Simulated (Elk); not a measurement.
**Compton profiles of PtS$_{2}$ (P-3m1)**

```yaml
crystal:
  lattice:
    - [3.54320, 0.00000, 0.00000]
    - [-1.77160, 3.06850, 0.00000]
    - [0.00000, 0.00000, 5.03880]
  atoms:
    - { symbol: Pt, position: [0.00000, 0.00000, 0.00000] }
    - { symbol: S, position: [0.33333, 0.66667, 0.22700] }
    - { symbol: S, position: [0.66667, 0.33333, 0.77300] }
```

Unless marked otherwise, the numbers come from LDA, all-electron APW+lo in Elk 11.2.3 with local patches, scalar-relativistic. k mesh 8×8×6, Fermi-Dirac smearing of 0.027 eV, RKmax 7.5. Cell and positions are as listed in the database, not relaxed.

The momentum density of the 42 electrons in bands (cores left out) is summed up to 8 bohr⁻¹ and integrated over planes: J(p) = ∬ ρ(p) d²p⊥, in electrons a cell per bohr⁻¹, impulse approximation, no correlation correction.

Question: What are the directional profiles (Cartesian directions)?

Answer: 

```tsv
p (bohr⁻¹)	J[x]	J[y]	J[z]
0.00	12.805	12.575	12.632
0.25	12.161	12.185	12.146
0.50	10.683	10.829	10.674
0.75	8.683	8.629	8.505
1.00	6.403	6.292	6.242
1.25	4.405	4.532	4.529
1.50	3.343	3.288	3.381
1.75	2.437	2.442	2.570
2.00	1.869	1.910	1.984
2.25	1.565	1.549	1.576
2.50	1.297	1.277	1.281
2.75	1.057	1.073	1.072
3.00	0.920	0.928	0.931
3.25	0.830	0.826	0.829
3.50	0.757	0.754	0.756
3.75	0.699	0.698	0.700
4.00	0.651	0.651	0.652
```

Question: How many electrons have |p| along the first direction under 4 bohr⁻¹, and how large is the anisotropy?

Answer: Twice the area under J[x] is 31.92 (the cutoff trims the planes, and the coarse grid in p adds an error of a per cent or so) of 42; the rest lies at higher momentum, in the tails that orthogonality to the cores and any tightly bound shells give, or beyond the cutoff. Against J[x], the largest difference is J[y] − J[x] near p = 0.00, -0.229, or -1.8 % of J(0).

Caveats: no spin-orbit coupling on heavy atoms; this read-out of Elk was held against a second program or published values on a few crystals only; momentum cutoff trims the tails of tight shells.

Time and hardware: the Elk run behind this (3 atoms in its input, one SCF iteration) took 1.7 min on 2 threads of Arm Neoverse V1. Command: `OMP_NUM_THREADS=2 elk`. The host was shared, so the time is rough.
